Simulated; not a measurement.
# Stiffness of compounds in space group Fm-3m

Theory: DFT, PBE, all-electron LAPW, scalar-relativistic.

All compounds have space group Fm-3m with 1 atom in the primitive cell. V0, B0 and B0′ come from third-order Birch–Murnaghan fits to pressures at five volumes, with shape and internal coordinates held; prototypes and MP cells needn't be known phases. Spin-polarised runs start from parallel moments; other orders may lie lower.

No spin–orbit coupling, which matters for the heavy atoms here.

P: P 4a (0.000 0.000 0.000); fcc type, relaxed by us; 20×20×20 mesh, smearing 0.05 eV; no spin
Ni: Ni 4a (0.000 0.000 0.000); COD 2100640, reported; 20×20×20 mesh, smearing 0.05 eV; polarised, ending at 0.6 μB
Pt: Pt 4a (0.000 0.000 0.000); COD 9012957, measured, may be off; 18×18×18 mesh, smearing 0.03 eV; no spin
Zr: Zr 4a (0.000 0.000 0.000); COD 1534901, reported; 13×13×13 mesh, smearing 0.05 eV; no spin
Th: Th 4a (0.000 0.000 0.000); COD 9008485, reported; 14×14×14 mesh, smearing 0.05 eV; no spin
N: N 4a (0.000 0.000 0.000); fcc type, relaxed by us; 20×20×20 mesh, smearing 0.05 eV; no spin

```tsv
compound	V0 (Å³/atom)	B0 (GPa)	B0′	cell moment (μB)
P	14.57	91	3.5	–
Ni	10.89	?	4.9	0.6
Pt	?	248	5.4	–
Zr	23.24	89	2.9	–
Th	32.12	?	4.2	–
N	7.60	175	3.7	–
```

Task: Give the missing entry: row "Th", column "B0 (GPa)".

Result: 59.

Task: Give the missing entry: row "Pt", column "V0 (Å³/atom)".

Result: 15.64.

Task: What belongs in the row "Ni", column "B0 (GPa)"?

Result: 199.

Cost: 38 timed runs behind this took 5.8 s to 1.9 min of wall time each (median 10 s), on one thread of various Arm Neoverse and Intel Xeon processors (where recorded). Launch command of the longest: `dft run input.yaml --threads 1 --pin off --max-ram 3072MiB --backend cpu --events-out ev --progress --plain --runs-dir out`. Some hosts were shared with other jobs. The program was a development build.
